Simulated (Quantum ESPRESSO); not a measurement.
A calculation with Quantum ESPRESSO 7.5 of ZnNi (ASE script, Cartesian positions):

File run.py:

```python
import numpy as np
from ase.calculators.espresso import Espresso, EspressoProfile
from ase.io import read

atoms = read('ZnNi.xyz')
atoms.set_initial_magnetic_moments([0.0, 1.0])

input_data = {
    'control': {'calculation': 'scf', 'prefix': 'pwscf', 'outdir': './tmp', 'tprnfor': True, 'tstress': True, 'disk_io': 'nowf'},
    'system': {'ecutwfc': 55.0, 'ecutrho': 440.0, 'nbnd': 30, 'occupations': 'smearing', 'smearing': 'fd', 'degauss': 0.00367493, 'nspin': 2},
    'electrons': {'conv_thr': 4e-10, 'electron_maxstep': 120, 'mixing_beta': 0.3},
}
pseudopotentials = {'Ni': 'ni_pbe_v1.4.uspp.F.UPF', 'Zn': 'Zn_pbe_v1.uspp.F.UPF'}
profile = EspressoProfile(command='mpirun -n 2 pw.x -nk 2', pseudo_dir='pseudo')
dft = Espresso(profile=profile, input_data=input_data, pseudopotentials=pseudopotentials, kpts=(10, 10, 8), koffset=(0, 0, 0))
atoms.calc = dft

print(f'energy {atoms.get_potential_energy():.8f} eV')
print('forces (eV/A)')
print(np.round(atoms.get_forces(), 6))
print('stress (eV/A^3, Voigt)')
print(np.round(atoms.get_stress(), 8))
print(f'Fermi level {dft.get_fermi_level():.4f} eV')
```

The input ZnNi.xyz:

```xyz
2
Lattice="2.7541809127 0.0000000000 0.0000000000 0.0000000000 2.7541809127 0.0000000000 0.0000000000 0.0000000000 3.2140000000" Properties=species:S:1:pos:R:3 pbc="T T T"
Zn     1.3770904564      1.3770904564      1.6070000000
Ni     0.0000000000      0.0000000000      0.0000000000
```

Potentials or basis: SSSP 1.3 efficiency PBE.

Command:

```bash
$ OMP_NUM_THREADS=1 python run.py
```

Write the same calculation in another form: native input, structure typed inline.

As run:

Contents of pw.in:

```
&CONTROL
  calculation = 'scf'
  prefix = 'pwscf'
  outdir = './tmp'
  pseudo_dir = './pseudo'
  tprnfor = .true.
  tstress = .true.
  disk_io = 'nowf'
/
&SYSTEM
  ibrav = 0
  nat = 2
  ntyp = 2
  ecutwfc = 55
  ecutrho = 440
  nbnd = 30
  occupations = 'smearing'
  smearing = 'fd'
  degauss = 0.00367493
  nspin = 2
  starting_magnetization(1) = 0
  starting_magnetization(2) = 0.0556
/
&ELECTRONS
  conv_thr = 4d-10
  electron_maxstep = 120
  mixing_beta = 0.3
/
ATOMIC_SPECIES
Zn    65.3800 Zn_pbe_v1.uspp.F.UPF
Ni    58.6934 ni_pbe_v1.4.uspp.F.UPF
CELL_PARAMETERS angstrom
   2.7541809127    0.0000000000    0.0000000000
   0.0000000000    2.7541809127    0.0000000000
   0.0000000000    0.0000000000    3.2140000000
ATOMIC_POSITIONS crystal
Zn     0.5000000000    0.5000000000    0.5000000000
Ni     0.0000000000    0.0000000000    0.0000000000
K_POINTS automatic
10 10 8 0 0 0
```

Potentials or basis: SSSP 1.3 efficiency PBE.

Command:

```bash
$ OMP_NUM_THREADS=1 mpirun -n 2 pw.x -nk 2 -in pw.in > pw.out
```

Both were run:

|  | ASE script, Cartesian positions | native input, structure typed inline |
| --- | --- | --- |
| Pressure | -1.6 GPa | -1.6 GPa |
| Band gap on the k mesh | none (metal or under the smearing width) | none (metal or under the smearing width) |
| Net moment | 0.00 μB per cell | 0.00 μB per cell |
| Absolute moment | 0.00 μB per cell | 0.00 μB per cell |
| Valence electrons inside the program's atomic spheres | Zn 18.56; Ni 16.76 | Zn 18.56; Ni 16.76 |

Keys that steer only the numerical path or the files written may differ.

Of two timed runs behind this (PBE single point; inputs of 2 atoms), the shorter took 49 s of wall time and the longer 50 s, on 2 MPI ranks of Intel Xeon Platinum 8488C (Sapphire Rapids). The hosts were shared with other jobs.
